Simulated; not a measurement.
Crystal: NbRh.

```xyz
2
Lattice="2.8420 0.0000 0.0000 0.0000 2.8420 0.0000 0.0000 0.0000 3.8090" Properties=species:S:1:pos:R:3 pbc="T T T"
Rh    1.4210    1.4210    1.9045
Nb    0.0000    0.0000    0.0000
```

Program: an electronic-structure code. Alike in all runs: task projected density of states; potentials or basis built-in PAW; no spin polarisation; cell as given; k mesh 5 × 5 × 4; smearing fermi-dirac 0.05 eV; the mesh is coarse, so values aren't converged.

Task: Order these runs on this cell by their pressure, lowest first.
A. level r2SCAN0; cutoff (eV) 500
B. level PBE0; cutoff (eV) 420
C. level r2SCAN; cutoff (eV) 500
D. level LDA; cutoff (eV) 420

Result: D (-4.7 GPa), A (-0.6 GPa), B (1.3 GPa), C (4.9 GPa).

Caveats: all runs use coarse meshes; the PAW data sets come from PBE, with cores solved anew for the run's functional, which leaves a small shift of forces and pressure; the density of states is complete only up to the lowest level of the last band computed; the thresholds are loose for stress (some runs).

Cost: 4 timed runs behind this (inputs of 2 atoms) took 1.3 to 19 s of wall time each, on 2 threads of Arm Neoverse V1. Launch command: `dft run input.yaml --threads 2 --pin off --max-ram 5632MiB --backend cpu --events-out ev --progress --plain --runs-dir out`. The hosts were shared, and the program was a development build.
